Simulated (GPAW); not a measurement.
# ZrC (Fm-3m) in GPAW: notebook

The runs below take ZrC through equation of state, band structure, with PBEsol+D4, PBEsol, C09-vdW.

Program: GPAW 26.7.0. These are calculated values, not measurements. Logs are shortened: lines on timing, memory, paths and dates and some standing lists are left out, and cuts for length are marked. The log counts tension as positive stress, the text compression.

### Step 1. The crystal as given

It takes space group Fm-3m (No. 225, cubic). Conventional cell: a = 4.730 Å, b = 4.730 Å, c = 4.730 Å, α = 90.00°, β = 90.00°, γ = 90.00°. Zr (site symmetry m-3m) is surrounded by 6 C at 2.37 Å. C (site symmetry m-3m) has 6 Zr at 2.37 Å as nearest neighbours.

### Step 2. Equation of state, PBEsol+D4

run.py reads:

```python
from ase.calculators.mixing import SumCalculator
from ase.eos import EquationOfState
from ase.io import Trajectory
from ase.spacegroup import crystal
from ase.units import GPa
from dftd4.ase import DFTD4
from gpaw import GPAW, PW, setup_paths

setup_paths.insert(0, '.')

# Zr 4b
# C 4a
atoms = crystal(['Zr', 'C'],
                basis=[[0.5, 0.0, 0.0],
                       [0.0, 0.0, 0.0]],
                spacegroup=225, setting=1,  # Fm-3m
                cellpar=[4.73, 4.73, 4.73, 90.0, 90.0, 90.0],
                primitive_cell=True)

traj = Trajectory('eos.traj', 'w')
volumes, energies = [], []
for x in [0.94, 0.96, 0.98, 1.0, 1.02, 1.04, 1.06]:
    a = atoms.copy()
    a.set_cell(atoms.cell * x**(1 / 3), scale_atoms=True)
    calc = GPAW(mode=PW(800),
                xc='PBEsol',
                kpts={'size': (8, 8, 8), 'gamma': True},
                occupations={'name': 'fermi-dirac', 'width': 0.05},
                nbands=18,
                convergence={'density': 1e-05, 'energy': 1e-05},
                maxiter=150,
                txt=f'eos-{x:.2f}.txt')
    a.calc = SumCalculator([calc, DFTD4(method='pbesol')])
    energies.append(a.get_potential_energy())
    volumes.append(a.get_volume())
    p = -a.get_stress()[:3].mean() / GPa
    calc.write(f'eos-{x:.2f}.gpw')
    traj.write(a)
    print(f'{x:.2f} {volumes[-1]:10.4f} A^3 {energies[-1]:14.6f} eV {p:9.3f} GPa', flush=True)

v0, e0, B = EquationOfState(volumes, energies, eos='birchmurnaghan').fit()
print(f'V0 = {v0:.4f} A^3, E0 = {e0:.6f} eV, B0 = {B / GPa:.2f} GPa')
```

Potentials or basis: PAW data sets generated in the run's folder for this functional, pw.

The run is started by

```sh
> gpaw-setup -f PBEsol C Zr
> OMP_NUM_THREADS=1 python run.py
```

What it wrote:

```text
__  _  _
 | _ |_)|_||  |
 |__||  | ||/\| - 26.7.0

Input parameters:
  mode=PW(ecut=800.0),
  convergence={'density': 1e-05, 'energy': 1e-05},
  kpts=MonkhorstPack(size=(8, 8, 8), gamma=True),
  maxiter=150,
  nbands=18,
  occupations=Occupations(name='fermi-dirac', width=0.05),
  xc=XC(name='PBEsol')

Diagonalizing LCAO Hamiltonian
Converting LCAO to pw mode

               Zr

       C

Atoms  # Å, Bohr magnetons
|   | symbol |        x |        y |        z |    initial magnetic moments |
|---|--------|----------|----------|----------|-----------------------------|
| 0 |     Zr | 2.316721 | 2.316721 | 2.316721 | ( 0.0000,  0.0000,  0.0000) |
| 1 |      C | 0.000000 | 0.000000 | 0.000000 | ( 0.0000,  0.0000,  0.0000) |

Unit cell  # Å
| periodic |        x |        y |        z |  lengths |    angles |
|----------|----------|----------|----------|----------|-----------|
|      yes | 0.000000 | 2.316721 | 2.316721 | 3.276338 | 60.000000 |
|      yes | 2.316721 | 0.000000 | 2.316721 | 3.276338 | 60.000000 |
|      yes | 2.316721 | 2.316721 | 0.000000 | 3.276338 | 60.000000 |

Number of symmetries: 48
Symmetry operations  # r_c * U_cc + t_c -> r_c
|    | kind |            matrix            |
|----|------|------------------------------|
|  0 |  σ   |  1, 0, 0,  1, 0,-1,  1,-1, 0 |
|  1 |  C2  |  1, 0, 0,  1,-1, 0,  1, 0,-1 |
|  2 |  E   |  1, 0, 0,  0, 1, 0,  0, 0, 1 |
|  3 |  σ   |  1, 0, 0,  0, 0, 1,  0, 1, 0 |
|  4 |  C4  |  1, 0,-1,  1, 0, 0,  1,-1, 0 |
|  5 |  S6  |  1, 0,-1,  1,-1, 0,  1, 0, 0 |
|  6 |  σ   |  1, 0,-1,  0, 1,-1,  0, 0,-1 |
|  7 |  C3  |  1, 0,-1,  0, 0,-1,  0, 1,-1 |
|  8 |  S6  |  1,-1, 0,  1, 0, 0,  1, 0,-1 |
|  9 |  C4  |  1,-1, 0,  1, 0,-1,  1, 0, 0 |
| 10 |  C3  |  1,-1, 0,  0,-1, 1,  0,-1, 0 |
| 11 |  σ   |  1,-1, 0,  0,-1, 0,  0,-1, 1 |
| 12 |  σ   |  0, 1, 0,  1, 0, 0,  0, 0, 1 |
| 13 |  C4  |  0, 1, 0,  0, 1,-1, -1, 1, 0 |
| 14 |  C3  |  0, 1, 0,  0, 0, 1,  1, 0, 0 |
| 15 |  S6  |  0, 1, 0, -1, 1, 0,  0, 1,-1 |
| 16 |  C2  |  0, 1,-1,  1, 0,-1,  0, 0,-1 |
| 17 |  σ   |  0, 1,-1,  0, 1, 0, -1, 1, 0 |
| 18 |  S4  |  0, 1,-1,  0, 0,-1,  1, 0,-1 |
| 19 |  C4  |  0, 1,-1, -1, 1, 0,  0, 1, 0 |
| 20 |  C3  |  0, 0, 1,  1, 0, 0,  0, 1, 0 |
| 21 |  σ   |  0, 0, 1,  0, 1, 0,  1, 0, 0 |
| 22 |  S6  |  0, 0, 1,  0,-1, 1, -1, 0, 1 |
| 23 |  C4  |  0, 0, 1, -1, 0, 1,  0,-1, 1 |
| 24 |  S4  |  0, 0,-1,  1, 0,-1,  0, 1,-1 |
| 25 |  C3  |  0, 0,-1,  0, 1,-1,  1, 0,-1 |
| 26 |  C2  |  0, 0,-1,  0,-1, 0, -1, 0, 0 |
| 27 |  S6  |  0, 0,-1, -1, 0, 0,  0,-1, 0 |
| 28 |  S4  |  0,-1, 1,  1,-1, 0,  0,-1, 0 |
| 29 |  C4  |  0,-1, 1,  0, 0, 1, -1, 0, 1 |
| 30 |  C2  |  0,-1, 1,  0,-1, 0,  1,-1, 0 |
| 31 |  σ   |  0,-1, 1, -1, 0, 1,  0, 0, 1 |
| 32 |  C3  |  0,-1, 0,  1,-1, 0,  0,-1, 1 |
| 33 |  S6  |  0,-1, 0,  0, 0,-1, -1, 0, 0 |
| 34 |  S4  |  0,-1, 0,  0,-1, 1,  1,-1, 0 |
| 35 |  C2  |  0,-1, 0, -1, 0, 0,  0, 0,-1 |
| 36 |  C2  | -1, 1, 0,  0, 1, 0,  0, 1,-1 |
| 37 |  S6  | -1, 1, 0,  0, 1,-1,  0, 1, 0 |
| 38 |  S4  | -1, 1, 0, -1, 0, 1, -1, 0, 0 |
| 39 |  C3  | -1, 1, 0, -1, 0, 0, -1, 0, 1 |
| 40 |  S6  | -1, 0, 1,  0, 0, 1,  0,-1, 1 |
| 41 |  C2  | -1, 0, 1,  0,-1, 1,  0, 0, 1 |
| 42 |  C3  | -1, 0, 1, -1, 1, 0, -1, 0, 0 |
| 43 |  S4  | -1, 0, 1, -1, 0, 0, -1, 1, 0 |
| 44 |  C2  | -1, 0, 0,  0, 0,-1,  0,-1, 0 |
| 45 |  i   | -1, 0, 0,  0,-1, 0,  0, 0,-1 |
| 46 |  σ   | -1, 0, 0, -1, 1, 0, -1, 0, 1 |
| 47 |  C2  | -1, 0, 0, -1, 0, 1, -1, 1, 0 |

BZ-sampling:
  Number of BZ points: 512
  Number of IBZ points: 29

  Monkhorst-Pack size: [8, 8, 8]
  Monkhorst-Pack shift: [0.0625, 0.0625, 0.0625]

K-points  # in reciprocal-cell coordinates
|     |                                coordinates |     weight |
|-----|--------------------------------------------|------------|
|   0 | (  0.00000000,   0.00000000,   0.00000000) | 0.00195312 |
|   1 | (  0.12500000,   0.12500000,   0.00000000) | 0.01171875 |
|   2 | (  0.12500000,   0.12500000,   0.12500000) | 0.01562500 |
|   3 | (  0.25000000,   0.12500000,   0.12500000) | 0.02343750 |
|   4 | (  0.25000000,   0.25000000,   0.00000000) | 0.01171875 |
|   5 | (  0.25000000,   0.25000000,   0.12500000) | 0.04687500 |
|   6 | (  0.25000000,   0.25000000,   0.25000000) | 0.01562500 |
|   7 | (  0.37500000,   0.25000000,  -0.37500000) | 0.04687500 |
|   8 | (  0.37500000,   0.25000000,   0.12500000) | 0.04687500 |
|   9 | (  0.37500000,   0.25000000,   0.25000000) | 0.04687500 |
| ... |                                            |            |
|  28 | (  0.50000000,   0.50000000,   0.50000000) | 0.00781250 |

Plane wave coefficients: 1303
Cutoff: 800.0 eV

Spin-components: 1 (collinear spins)
Bands:           18
Projectors:      11
Spin-degeneracy: 2
Datatype:        complex128

Parallelization:
  kpt:    1
  domain: 1
  band:   1

Density:
  Valence electrons: 16.0
  Components: 1
  Grid points: [24 24 24]
  Charge: 0.0  # |e|

Potential:
  Grid points: [24 24 24]

species:
  Zr:
    name:    Zirconium
    Z:       40.0
    valence: 12
    core:    28
    charge:  0.0  # [|e|]
    compensation charges:
      type: gauss
      rc: 0.40  # [Å]
      lmax: 2
    cutoffs:
      filter: 2.39  # [Å]
      core: 1.59  # [Å]
    projectors
    | kind |    occ | energy [eV] | rcut [Å] |
    |------|--------|-------------|----------|
    |   4s |  2.000 |     -54.429 |    1.323 |
    |   5s |  2.000 |      -4.463 |    1.323 |
    |   4p |  6.000 |     -32.434 |    1.334 |
    |   5p |  0.000 |      -1.454 |    1.334 |
    |   4d |  2.000 |      -3.613 |    1.244 |
    |    d |        |      23.598 |    1.244 |

    Using partial waves for Zr as LCAO basis

  C:
    name:    Carbon
    Z:       6.0
    valence: 4
    core:    2
    charge:  0.0  # [|e|]
    compensation charges:
      type: gauss
      rc: 0.20  # [Å]
      lmax: 2
    cutoffs:
      filter: 1.14  # [Å]
      core: 1.14  # [Å]
    projectors
    | kind |    occ | energy [eV] | rcut [Å] |
    |------|--------|-------------|----------|
    |   2s |  2.000 |     -13.648 |    0.635 |
    |   2p |  2.000 |      -5.232 |    0.635 |
    |    s |        |      13.563 |    0.635 |
    |    p |        |      21.979 |    0.635 |
    |    d |        |       0.000 |    0.635 |

    Using partial waves for C as LCAO basis

Reference energy: -98860.812846  # eV

eigensolver:
  PPCG
  Converge bands: occupied
  niter=2

density mixing:
  MSR1-Mixer
  Pratt-step length: 0.05
  Maximum mixing coefficient: 0.75
  Old densities: 10
  SVD Regularization: 0.005
  Good broyden scale: 1.0
  Trust region scale: 1.0
  Backstep threshold: 4.0
  History deletion threshold: 6.0
  Fourier metric: weight=20.0, sigma=0.015

occupation numbers:
  Fermi-Dirac:
    width: 0.0500  # eV

poisson solver:
  ecut: 6400.0  # eV

xc functional:
  name: PBEsol with 2 nearest neighbor stencil

convergence criteria:
- Maximum integral of absolute [dens]ity change: 1e-05 electrons / valence electron
- Maximum [total energy] change in last 3 cyles: 1e-05 eV / valence electron
- Maximum integral of absolute [eigenst]ate change: 4e-08 eV^2 / valence electron
maximum number of iterations: 150

SCF iterations
|iter     | |      energy | eigst |  dens |
|---------|-|-------------|-------|-------|
|iter:   1| |  -21.198609 | -0.00 |       |
|iter:   2| |  -20.643152 | -1.73 | -0.82 |
|iter:   3| |  -19.470038 | -1.16 | -0.90 |
|iter:   4| |  -19.475072 | -3.20 | -1.64 |
|iter:   5| |  -19.479614 | -3.31 | -1.85 |
|iter:   6| |  -19.479567 | -5.13 | -3.11 |
|iter:   7| |  -19.479567c| -6.52 | -3.76 |
|iter:   8| |  -19.479568c| -7.94c| -4.22 |
|iter:   9| |  -19.479568c| -9.09c| -5.43c|

Converged in 9 steps
Energy contributions relative to reference atoms: (reference = -98860.812846)

Energy contributions:
  Kinetic:          16.557216
  Coulomb:         -17.712275
  Zero:              0.373541
  External:          0.000000
  Xc:              -18.696626
  Entropy:          -0.002849
  Spinorbit:         0.000000
  ----------------------------
  Free energy:     -19.480992
  Extrapolated:    -19.479568

dipole moment: (-9.217426, -9.217426, -9.217426)  # |e|*Ang

Fermi level: 10.844
Eigenvalues  # (at kpt = [0.000, 0.000, 0.000])
| band index |      eig [eV] | occ [0-2] |
|------------|---------------|-----------|
|          0 |       -36.934 |     2.000 |
|          1 |       -14.650 |     2.000 |
|          2 |       -14.650 |     2.000 |
|          3 |       -14.650 |     2.000 |
|          4 |        -0.546 |     2.000 |
|          5 |        11.854 |     0.000 |
|          6 |        11.854 |     0.000 |
|          7 |        11.854 |     0.000 |
|          8 |        11.956 |     0.000 |
|          9 |        11.956 |     0.000 |
|         10 |        11.956 |     0.000 |
|         11 |        13.818 |     0.000 |
|         12 |        13.818 |     0.000 |
|        ... |               |           |
|         17 |        34.092 |     0.000 |

No gap
No difference between direct/indirect transitions

Stress tensor  # eV/Ang^3
|         x |         y |         z |
|-----------|-----------|-----------|
| -0.029049 |  0.000000 |  0.000000 |
|  0.000000 | -0.029049 | -0.000000 |
|  0.000000 | -0.000000 | -0.029049 |

# Writing to eos-0.94.gpw (mode='')
```

It took 2.1 min on 1 thread of Arm Neoverse V1, shared host; peak memory 0.26 GiB.

What came out:

```yaml
Equilibrium_volume: 12.58 Å³/atom
Bulk_modulus: 240 GPa
Pressure_derivative_of_the_bulk_modulus: 4.0
```

Energy against volume, from the lowest point:
```tsv
volume (Å³/atom)	energy (meV/atom)
12.434	0.34
12.699	0.00
12.963	7.61
13.228	22.36
13.493	43.54
13.757	70.50
14.022	102.69
```

### Step 3. Band structure, PBEsol, spin-orbit coupling, no magnetisation

run.py reads:

```python
import numpy as np
from ase import Atoms
from ase.dft.bandgap import bandgap
from ase.io import write
from ase.units import GPa
from gpaw import GPAW, PW, setup_paths
from gpaw.spinorbit import soc_eigenstates

setup_paths.insert(0, '.')

atoms = Atoms(['Zr', 'C'],
              cell=[[0.0, 2.365, 2.365],
                    [2.365, 0.0, 2.365],
                    [2.365, 2.365, 0.0]],
              scaled_positions=[[0.5, 0.5, 0.5],
                                [0.0, 0.0, 0.0]],
              pbc=True)

calc = GPAW(mode=PW(800),
            xc='PBEsol',
            kpts={'size': (8, 8, 8), 'gamma': True},
            occupations={'name': 'fermi-dirac', 'width': 0.05},
            nbands=18,
            convergence={'density': 1e-05, 'energy': 1e-05},
            maxiter=150,
            txt='gpaw.txt')
atoms.calc = calc
energy = atoms.get_potential_energy()
forces = atoms.get_forces()
stress = atoms.get_stress()
calc.write('gs.gpw')
write('result.traj', atoms)
print(f'Energy: {energy:.6f} eV')
print('Forces (eV/A):')
print(forces.round(4))
print('Stress (GPa):', (stress / GPa).round(3))
print('Fermi level:', round(calc.get_fermi_level(), 4), 'eV')
print(f'Gap: {bandgap(calc)[0]:.4f} eV, direct: {bandgap(calc, direct=True)[0]:.4f} eV')

path = atoms.cell.bandpath('GXWKGLUWLK,UX', npoints=60, eps=1e-4)
bs_calc = calc.fixed_density(kpts=path, symmetry='off', nbands=27,
                             convergence={'bands': 'CBM+6.0', 'eigenstates': 1e-6}, txt='bands.txt')
bs = bs_calc.band_structure()
bs.write('bs.json')
print(f'Gap on the path: {bandgap(bs_calc)[0]:.4f} eV')

soc = soc_eigenstates(bs_calc, theta=54.7, phi=45)
np.savetxt('soc_bands.dat', soc.eigenvalues(), fmt='%.4f')
mesh = soc_eigenstates('gs.gpw', theta=54.7, phi=45)
np.savetxt('soc_mesh.dat', mesh.eigenvalues(), fmt='%.4f')
print('Fermi level with spin-orbit coupling:', round(mesh.fermi_level, 4), 'eV')
```

Potentials or basis: PAW data sets generated in the run's folder for this functional, pw.

The run is started by

```sh
> gpaw-setup -f PBEsol C Zr
> OMP_NUM_THREADS=1 python run.py
```

gpaw.txt:

```text
__  _  _
 | _ |_)|_||  |
 |__||  | ||/\| - 26.7.0

Input parameters:
  mode=PW(ecut=800.0),
  convergence={'density': 1e-05, 'energy': 1e-05},
  kpts=MonkhorstPack(size=(8, 8, 8), gamma=True),
  maxiter=150,
  nbands=18,
  occupations=Occupations(name='fermi-dirac', width=0.05),
  xc=XC(name='PBEsol')

Diagonalizing LCAO Hamiltonian
Converting LCAO to pw mode

               Zr

       C

Atoms  # Å, Bohr magnetons
|   | symbol |        x |        y |        z |    initial magnetic moments |
|---|--------|----------|----------|----------|-----------------------------|
| 0 |     Zr | 2.365000 | 2.365000 | 2.365000 | ( 0.0000,  0.0000,  0.0000) |
| 1 |      C | 0.000000 | 0.000000 | 0.000000 | ( 0.0000,  0.0000,  0.0000) |

Unit cell  # Å
| periodic |        x |        y |        z |  lengths |    angles |
|----------|----------|----------|----------|----------|-----------|
|      yes | 0.000000 | 2.365000 | 2.365000 | 3.344615 | 60.000000 |
|      yes | 2.365000 | 0.000000 | 2.365000 | 3.344615 | 60.000000 |
|      yes | 2.365000 | 2.365000 | 0.000000 | 3.344615 | 60.000000 |

Number of symmetries: 48
Symmetry operations  # r_c * U_cc + t_c -> r_c
|    | kind |            matrix            |
|----|------|------------------------------|
|  0 |  σ   |  1, 0, 0,  1, 0,-1,  1,-1, 0 |
|  1 |  C2  |  1, 0, 0,  1,-1, 0,  1, 0,-1 |
|  2 |  E   |  1, 0, 0,  0, 1, 0,  0, 0, 1 |
|  3 |  σ   |  1, 0, 0,  0, 0, 1,  0, 1, 0 |
|  4 |  C4  |  1, 0,-1,  1, 0, 0,  1,-1, 0 |
|  5 |  S6  |  1, 0,-1,  1,-1, 0,  1, 0, 0 |
|  6 |  σ   |  1, 0,-1,  0, 1,-1,  0, 0,-1 |
|  7 |  C3  |  1, 0,-1,  0, 0,-1,  0, 1,-1 |
|  8 |  S6  |  1,-1, 0,  1, 0, 0,  1, 0,-1 |
|  9 |  C4  |  1,-1, 0,  1, 0,-1,  1, 0, 0 |
| 10 |  C3  |  1,-1, 0,  0,-1, 1,  0,-1, 0 |
| 11 |  σ   |  1,-1, 0,  0,-1, 0,  0,-1, 1 |
| 12 |  σ   |  0, 1, 0,  1, 0, 0,  0, 0, 1 |
| 13 |  C4  |  0, 1, 0,  0, 1,-1, -1, 1, 0 |
| 14 |  C3  |  0, 1, 0,  0, 0, 1,  1, 0, 0 |
| 15 |  S6  |  0, 1, 0, -1, 1, 0,  0, 1,-1 |
| 16 |  C2  |  0, 1,-1,  1, 0,-1,  0, 0,-1 |
| 17 |  σ   |  0, 1,-1,  0, 1, 0, -1, 1, 0 |
| 18 |  S4  |  0, 1,-1,  0, 0,-1,  1, 0,-1 |
| 19 |  C4  |  0, 1,-1, -1, 1, 0,  0, 1, 0 |
| 20 |  C3  |  0, 0, 1,  1, 0, 0,  0, 1, 0 |
| 21 |  σ   |  0, 0, 1,  0, 1, 0,  1, 0, 0 |
| 22 |  S6  |  0, 0, 1,  0,-1, 1, -1, 0, 1 |
| 23 |  C4  |  0, 0, 1, -1, 0, 1,  0,-1, 1 |
| 24 |  S4  |  0, 0,-1,  1, 0,-1,  0, 1,-1 |
| 25 |  C3  |  0, 0,-1,  0, 1,-1,  1, 0,-1 |
| 26 |  C2  |  0, 0,-1,  0,-1, 0, -1, 0, 0 |
| 27 |  S6  |  0, 0,-1, -1, 0, 0,  0,-1, 0 |
| 28 |  S4  |  0,-1, 1,  1,-1, 0,  0,-1, 0 |
| 29 |  C4  |  0,-1, 1,  0, 0, 1, -1, 0, 1 |
[... 107 lines left out ...]
    |   2s |  2.000 |     -13.648 |    0.635 |
    |   2p |  2.000 |      -5.232 |    0.635 |
    |    s |        |      13.563 |    0.635 |
    |    p |        |      21.979 |    0.635 |
    |    d |        |       0.000 |    0.635 |

    Using partial waves for C as LCAO basis

Reference energy: -98860.812846  # eV

eigensolver:
  PPCG
  Converge bands: occupied
  niter=2

density mixing:
  MSR1-Mixer
  Pratt-step length: 0.05
  Maximum mixing coefficient: 0.75
  Old densities: 10
  SVD Regularization: 0.005
  Good broyden scale: 1.0
  Trust region scale: 1.0
  Backstep threshold: 4.0
  History deletion threshold: 6.0
  Fourier metric: weight=20.0, sigma=0.015

occupation numbers:
  Fermi-Dirac:
    width: 0.0500  # eV

poisson solver:
  ecut: 6400.0  # eV

xc functional:
  name: PBEsol with 2 nearest neighbor stencil

convergence criteria:
- Maximum integral of absolute [dens]ity change: 1e-05 electrons / valence electron
- Maximum [total energy] change in last 3 cyles: 1e-05 eV / valence electron
- Maximum integral of absolute [eigenst]ate change: 4e-08 eV^2 / valence electron
maximum number of iterations: 150

SCF iterations
|iter     | |      energy | eigst |  dens |
|---------|-|-------------|-------|-------|
|iter:   1| |  -21.167131 | -0.06 |       |
|iter:   2| |  -20.598687 | -1.75 | -0.82 |
|iter:   3| |  -19.447602 | -1.20 | -0.89 |
|iter:   4| |  -19.450924 | -3.09 | -1.60 |
|iter:   5| |  -19.454703 | -3.22 | -1.81 |
|iter:   6| |  -19.454660 | -5.02 | -3.06 |
|iter:   7| |  -19.454660c| -6.40 | -3.71 |
|iter:   8| |  -19.454661c| -7.77c| -4.17 |
|iter:   9| |  -19.454661c| -8.85c| -5.37c|

Converged in 9 steps
Energy contributions relative to reference atoms: (reference = -98860.812846)

Energy contributions:
  Kinetic:           8.653034
  Coulomb:         -11.446512
  Zero:              0.367005
  External:          0.000000
  Xc:              -17.026739
  Entropy:          -0.002898
  Spinorbit:         0.000000
  ----------------------------
  Free energy:     -19.456110
  Extrapolated:    -19.454661

dipole moment: (-9.413969, -9.413969, -9.413969)  # |e|*Ang

Fermi level: 10.067
Eigenvalues  # (at kpt = [0.000, 0.000, 0.000])
| band index |      eig [eV] | occ [0-2] |
|------------|---------------|-----------|
|          0 |       -37.946 |     2.000 |
|          1 |       -15.705 |     2.000 |
|          2 |       -15.705 |     2.000 |
|          3 |       -15.705 |     2.000 |
|          4 |        -1.106 |     2.000 |
|          5 |        11.062 |     0.000 |
|          6 |        11.062 |     0.000 |
|          7 |        11.062 |     0.000 |
|          8 |        11.163 |     0.000 |
|          9 |        11.163 |     0.000 |
|         10 |        11.163 |     0.000 |
|         11 |        12.865 |     0.000 |
|         12 |        12.865 |     0.000 |
|        ... |               |           |
|         17 |        32.183 |     0.000 |

No gap
No difference between direct/indirect transitions

Forces  # eV/Ang
|        x |       y |        z |
|----------|---------|----------|
|  0.00000 | 0.00000 | -0.00000 |  # Zr   0
| -0.00000 | 0.00000 | -0.00000 |  # C    1

Stress tensor  # eV/Ang^3
|        x |        y |        z |
|----------|----------|----------|
| 0.058220 | 0.000000 | 0.000000 |
| 0.000000 | 0.058220 | 0.000000 |
| 0.000000 | 0.000000 | 0.058220 |

# Writing to gs.gpw (mode='')
```

It took 41 s on 1 thread of Arm Neoverse V1, shared host; peak memory 0.27 GiB.

What came out:

| Property | Result |
| --- | --- |
| Free energy | -19.4561 eV |
| Pressure | -9.3 GPa |
| Band gap along the path | none (metal or under the smearing width) |

Levels at the corners of the path, in eV from the Fermi level:
```tsv
point	band 12	band 13	band 14	band 15	band 16	band 17	band 18	band 19	band 20	band 21
Γ	0.95	1.01	1.01	1.01	1.01	1.07	1.07	1.07	1.07	1.14
X	-2.06	-1.70	-1.70	0.04	0.04	0.16	0.16	4.40	4.40	5.52
W	-2.55	-2.38	-2.38	-2.23	-2.23	3.26	3.26	3.27	3.27	5.58
K	-2.99	-2.26	-2.26	-1.49	-1.49	1.50	1.50	4.80	4.80	5.32
Γ	0.95	1.01	1.01	1.01	1.01	1.07	1.07	1.07	1.07	1.14
L	-5.21	-2.83	-2.83	-2.81	-2.81	4.42	4.42	4.43	4.43	5.25
U	-2.99	-2.26	-2.26	-1.49	-1.49	1.50	1.50	4.80	4.80	5.32
W	-2.55	-2.38	-2.38	-2.23	-2.23	3.26	3.26	3.27	3.27	5.58
L	-5.21	-2.83	-2.83	-2.81	-2.81	4.42	4.42	4.43	4.43	5.25
K	-2.99	-2.26	-2.26	-1.49	-1.49	1.50	1.50	4.80	4.80	5.32
U	-2.99	-2.26	-2.26	-1.49	-1.49	1.50	1.50	4.80	4.80	5.32
X	-2.06	-1.70	-1.70	0.04	0.04	0.16	0.16	4.40	4.40	5.52
```

Caveat: spin-orbit coupling was added after a scalar SCF, so levels and gaps hold it while energy, forces, pressure and moments don't; this program's spin-orbit splittings come out too wide for heavy elements.

[end of part 1 of 2]
